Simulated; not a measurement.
Crystal: BaSi2.

```
Ba Si
1.0
     4.06203    0.00000    0.00000
    -2.03101    3.51782    0.00000
     0.00000    0.00000    5.40911
Ba Si
1 2
Cartesian
  0.0000 0.0000 0.0000
  0.0000 2.3452 2.3571
  2.0310 1.1726 3.0520
```

The cell is a database's computed one.

* Program: an electronic-structure code
* Task: relaxation of cell and atoms
* Functional: PBEsol
* Dispersion: D4
* Potentials or basis: built-in PAW
* Cutoff: 420 eV (not typed: the program's choice for these potentials)
* k mesh: 8 × 8 × 5
* Occupations: fermi-dirac, width 0.05 eV
* Spin: no spin polarisation

At the start: volume 25.76 Å³/atom.

Task: Where does the relaxation end?

Result: It ends after 6 steps and the volume is 24.06 Å³/atom (-6.6 %); space group P-3m1 (No. 164, to 0.05 Å).

The path:
```tsv
step	energy change (eV)	largest force (eV/Å)	volume (Å³)
1	0.0000	0.0777	77.29
2	-0.0534	0.2342	72.15
3	-0.0597	0.1064	72.66
4	-0.0622	0.0283	72.35
5	-0.0625	0.0042	72.17
6	-0.0622	0.0042	72.17
```

Final structure:
```
CELL_PARAMETERS angstrom
4.01297 0.00000 0.00000
-2.00649 3.47534 0.00000
0.00000 0.00000 5.17472
ATOMIC_POSITIONS crystal
Ba 0.00000 0.00000 0.00000
Si 0.33333 0.66667 0.43697
Si 0.66667 0.33333 0.56303
```

Caveat: the plane-wave basis is chosen anew once the cell has moved, so the energies of steps on either side of that aren't comparable; pairwise dispersion overbinds metals, which lowers pressure and volume; the PAW data sets come from PBE, with cores solved anew for the run's functional, which leaves a small shift of forces and pressure.

Run time: the PBEsol+D4 cell relaxation behind this (3 atoms in its input) took 5.5 s (wall time) on 2 threads of Intel Xeon Platinum 8488C (Sapphire Rapids), with a peak memory of 0.45 GiB. The command was `dft run input.yaml --threads 2 --pin off --max-ram 5632MiB --backend cpu --events-out ev --progress --plain --runs-dir out`. The host was shared, and the program was a development build.
